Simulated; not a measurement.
# Could HgPd exist in this structure?

Plane-wave DFT with scalar-relativistic PAW potentials. The crystal relaxes under PBE to P4/mmm with a = 3.070 Å, c = 3.817 Å, 17.99 Å³/atom. No spin polarisation.

```
Hg Pd
1.0
     3.07041    0.00000    0.00000
     0.00000    3.07041    0.00000
     0.00000    0.00000    3.81689
Hg Pd
1 1
Direct
  0.00000 0.00000 0.00000
  0.50000 0.50000 0.50000
```

**Question.** Test it against the elements, against displacements at the zone centre and against strain.

**Answer.**
- Energy over the elements: -0.182 eV/atom (PBE, standard states in the same functional, gases uncorrected)
- Optical modes at Γ: all 3 real, 127 to 167 cm⁻¹ (PBEsol, no gap at this level, so no LO-TO term)
- Least eigenvalue of the elastic tensor: 28 GPa (PBEsol, smearing 0.15 eV on a cell relaxed with it; where the run has no gap this value hangs on mesh and smearing)

It passes all three tests. So it is a local minimum against everything tried and bound against the elements. Modes at other wave vectors, other structures and decomposition into other compounds weren't tested here. The modes and the tensor belong to cells relaxed at their own level (16.96 Å³/atom for the tensor), not to the cell shown; modes and shear constants soften as a cell grows, so the larger cell shown may fail a test that the smaller one passes.

Spin-orbit coupling is left out, which matters for the bands of heavy elements.

Timing: 7 timed runs behind this took 1.6 s to 2.9 min of wall time each (median 12 s), on 1 to 4 threads of Arm Neoverse V1 or Intel Xeon Platinum 8488C (Sapphire Rapids), where recorded. Among them: PBE cell relaxation (2 atoms), 47 s on one thread; PBEsol phonon run, 2.7 min on one thread; PBEsol elastic-constant run (2 atoms), 2.9 min on one thread. Each time covers all that its run computed. Some hosts were shared with other jobs. The program was a development build.
